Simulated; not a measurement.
**Charge transition levels of the Bi on the In site in InP, term by term**

These are results of DFT PBE, scalar-relativistic, plane waves, PAW, not measurements. Settings: 420 eV cutoff, 3×3×3 k-mesh, Gaussian smearing of 0.01 eV, collinear spin in charge +1 alone.

Host crystal, relaxed:

```
CELL_PARAMETERS angstrom
4.20628 0.00000 0.00000
-2.10314 3.64274 0.00000
0.00000 0.00000 6.90505
ATOMIC_POSITIONS crystal
In 0.66667 0.33333 0.50017
In 0.33333 0.66667 0.00017
P 0.66667 0.33333 0.87483
P 0.33333 0.66667 0.37483
```

The Bi on the In site was set at (0.667, 0.333, 0.500) of the host cell, in a supercell of 12 sites (317 Å³), relaxed at fixed cell in each charge q. The host's Kohn–Sham gap is 0.50 eV and its static dielectric constant 14.2 (mean). For each charge: the supercell's free energy over the neutral one with q electrons exchanged at the valence band top, F(q) − F(0) + qE_v; the image-charge term; and the term that aligns the potential far from the defect with the host's.

Spin-orbit coupling is left out, which matters for the bands and energies of heavy elements.

```tsv
q	F(q) − F(0) + qE_v (eV)	image charge (eV)	alignment (eV)
+2	-1.413	0.849	0.712
+1	-0.838	0.212	0.377
0	0.000	0.000	0.000
```

Task: Add the terms and find the levels between neighbouring charges, ε(q/q′) = [A(q′) − A(q)]/(q − q′), with and without the two corrections.

Result: A(q): 0.148 eV for +2, -0.249 eV for +1, 0.000 eV for 0.
| level | corrected (eV over E_v) | uncorrected (eV) |
| --- | --- | --- |
| (+2/+1) | -0.40 | 0.58 |
| (+1/0) | 0.25 | 0.84 |

As a check, a point charge in a simple cubic cell of this volume has q²αe²/(2εL) = 0.210 q² eV (e² = 14.40 eV Å, α = 2.837, L = 6.82 Å); the shape of the real cell and the anisotropy of ε can change it somewhat. The term grows as q², so it pushes donor levels down and acceptor levels up. The program doubts the alignment for q = +2, +1, so levels beside it are uncertain by about that term.

Task: Which of these charges is lowest with the Fermi level at the valence band top, at mid-gap and at the conduction band bottom?

Result: The line A(q) + qE_F that lies lowest gives the charge: +1 at E_F = 0.00 eV, 0 at E_F = 0.25 eV, 0 at E_F = 0.50 eV. (+2/+1) falls outside this Kohn–Sham gap, so the change of charge isn't reached within it; the real gap is usually wider and may hold a localised level, while a level that comes from a carrier in the host's bands only marks the band edge and moves with it. In charge +2, +1 the cell has partly filled levels, from a carrier spread over the host's bands, a defect level that the small cell broadens into a band, or a degenerate defect level that the symmetric start can't split, so the levels beside it are doubtful. In charge +2 the extra carrier may sit in the host's bands, sampled away from their edge; a term of -0.40 eV would put the level beside it at that edge (it also undoes corrections that don't apply to a spread carrier) and isn't included above. Without the alignment that the program doubts, the level (+1/0) would lie at 0.63 eV, outside the gap, so these runs don't decide whether the defect changes charge there. Charges beyond those computed could lie lower near the band edges.

Task: The neutral defect forms at 1.53 eV with atoms taken from and returned to the elements. What are the formation energies at those three Fermi levels, and what share of sites would hold the defect at 1200 K with E_F at mid-gap, if the host still stood at that temperature?

Result: E_f = E_f(0) + A(q) + qE_F = 1.29, 1.53, 1.53 eV. In the dilute limit the share is exp(−E_f/k_BT) = exp(−1.535/0.1034) = 3.6×10⁻⁷, leaving out degeneracy and vibrational entropy. Both elements stand at their elemental potentials, a limit that the host or competing compounds often put out of reach. The small cell and the narrow Kohn–Sham gap leave errors of tenths of an eV or more, which change the share by orders of magnitude.

This wurtzite form isn't the usual stable structure of the compound.

Cost: 4 runs of about 8.7 core-minutes in all, on Arm Neoverse V1 (shared hosts).